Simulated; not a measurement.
Crystal: Nb2O5.

```
Nb O
1.0
     6.50374   -1.92941    0.00000
     6.50374    1.92941    0.00000
    -0.05884    0.00000    4.01819
Nb O
2 5
Direct
  0.14652 0.14652 0.06806
  0.85348 0.85348 0.93194
  0.31490 0.31490 0.99457
  0.68510 0.68510 0.00543
  0.00000 0.00000 0.00000
  0.14904 0.14904 0.51563
  0.85096 0.85096 0.48437
```

The cell comes from a database or a generator and needn't be the stable form of this composition.

```yaml
Program: an electronic-structure code
Task: relaxation of cell and atoms
Functional: PBEsol
Potentials_or_basis: built-in PAW
Cutoff: "420 eV (not typed: the program's choice for these potentials)"
k_mesh: 5 × 5 × 5
Occupations: fermi-dirac, width 0.05 eV
Spin: no spin polarisation
```

At the start: volume 14.41 Å³/atom.

Task: Where does the relaxation end?

Result: It ends after 9 steps and the volume is 13.90 Å³/atom (-3.5 %); space group C2/m (No. 12, to 0.05 Å).

The path:
```tsv
step	energy change (eV)	largest force (eV/Å)	volume (Å³)
1	0.0000	0.6061	100.84
2	-0.0876	0.1129	97.15
3	-0.0872	0.0472	97.54
4	-0.0874	0.0418	97.53
5	-0.0880	0.0144	97.43
6	-0.0880	0.0044	97.44
7	-0.0765	0.0045	97.44
8	-0.0771	0.0045	97.31
9	-0.0766	0.0044	97.31
```

Final structure:
```
Nb O
1.0
     6.43457   -1.90990    0.00970
     6.43457    1.90990    0.00970
    -0.05222    0.00000    3.95919
Nb O
2 5
Direct
  0.14660 0.14660 0.06263
  0.85340 0.85340 0.93737
  0.31512 0.31512 0.99629
  0.68488 0.68488 0.00371
  0.00000 0.00000 0.00000
  0.14895 0.14895 0.51321
  0.85105 0.85105 0.48679
```

Caveat: the plane-wave basis is chosen anew once the cell has moved, so the energies of steps on either side of that aren't comparable; the pressure holds a Pulay correction of +0.6 GPa for the finite cutoff; the PAW data sets come from PBE, with cores solved anew for the run's functional, which leaves a small shift of forces and pressure.

Cost: the PBEsol cell relaxation behind this (7 atoms in its input) took 37 s on 4 threads of Arm Neoverse N1, with a peak memory of 0.48 GiB. Command: `dft run input.yaml --threads 4 --pin off --max-ram 11264MiB --backend cpu --events-out ev --progress --plain --runs-dir out`. The host was shared with other jobs. The program was a development build.
